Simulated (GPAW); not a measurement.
Runs of GPAW 26.7.0 on SnSe2. It takes space group P-3m1 (No. 164, trigonal). Conventional cell: a = 3.811 Å, b = 3.811 Å, c = 6.136 Å, α = 90.00°, β = 90.00°, γ = 120.00°. Sn (site symmetry -3m) has 6 Se at 2.68 Å as nearest neighbours. Se (site symmetry 3m) has 3 Sn at 2.68 Å as nearest neighbours. 

```tsv
task	level	potentials or basis	cell	k mesh	cutoff (eV)	smearing	maxiter	optimizer	fmax	max steps	target pressure	gap on the mesh (eV)	pressure (GPa)	relaxed volume (Å³/atom)	largest force (eV/Å)
relaxation of cell and atoms	PBEsol	PAW data sets generated in the run's folder for this functional, pw	relaxed to 1 GPa	6 × 6 × 3	600	fermi-dirac 0.05 eV	150	BFGS	0.02 eV/Å	100	1 GPa	(b)	1.0	-	-
relaxation of cell and atoms	PBEint	PAW data sets generated in the run's folder for this functional, pw	relaxed	6 × 6 × 3	600	fermi-dirac 0.05 eV	150	BFGS	0.02 eV/Å	40	-	0.72	0.0	(a)	0.01
relaxation of cell and atoms	WC	PAW data sets generated in the run's folder for this functional, pw	relaxed	6 × 6 × 3	600	fermi-dirac 0.05 eV	150	FIRE	0.02 eV/Å	100	-	0.62	0.0	26.17	0.02
single point	PBEsol	PAW data sets generated in the run's folder for this functional, pw	atoms moved at random, drawn with an rms of 0.05 Å	8 × 8 × 5	600	fermi-dirac 0.05 eV	150	-	-	-	-	0.69	1.7	-	0.59
relaxation of cell and atoms	BP86+D4	PAW data sets generated in the run's folder for this functional, pw	relaxed to -1 GPa	6 × 6 × 3	600	fermi-dirac 0.05 eV	150	BFGS	0.02 eV/Å	100	-1 GPa	0.44	-1.0	-	0.01
dielectric tensor	LDA	the program's PAW data sets (release 1.2.1) made for this functional, pw	as given	7 × 7 × 4	450	fermi-dirac 0.001 eV	150	-	-	-	-	0.68	-	-	-
single point	PBEsol	PAW data sets generated in the run's folder for this functional, pw	as given	8 × 8 × 5	600	fermi-dirac 0.05 eV	150	-	-	-	-	0.75	2.3	-	0.58
single point	LDA	the program's PAW data sets (release 1.2.1) made for this functional, pw	as given	7 × 7 × 4	450	fermi-dirac 0.05 eV	120	-	-	-	-	0.68	-0.2	-	0.45
```

Alike in all rows: no spin polarisation.

Task: Fill in the values left out.

Result: (a) 28.59; (b) 0.55.

Caveats: spin-orbit coupling is left out, which moves the levels of the heavy elements; an odd mesh through Γ misses points on the zone boundary, where band edges often lie; the real-space grid changes only in steps as the cell moves (some runs); this functional lacks dispersion, which binds the layers, so the pressure and a relaxed spacing across them are unreliable (some runs); the volume moved by +11 % from the deposited cell, more than functionals usually miss (some runs); the gap is small at this level, which inflates the dielectric constant (some runs); the long-wavelength limit can be off by a per cent or two (some runs).

A k mesh can miss the band edges, and the runs leave out spin-orbit coupling on Se, Sn.

Runs at the PBE level aren't shown here.

Cost: 8 timed runs behind this (inputs of 3 atoms) took 13 s to 7.5 min of wall time each (median 3.5 min), on one thread of various AMD EPYC and Arm Neoverse processors. Of these: LDA single point, 13 s; PBEsol cell relaxation, 2.6 min; PBEint cell relaxation, 3 min; PBEsol single point (2 runs), 80 s to 5.5 min each; BP86+D4 cell relaxation, 4 min; WC cell relaxation, 4.2 min. Each time covers all that its run computed. The hosts were shared with other jobs.
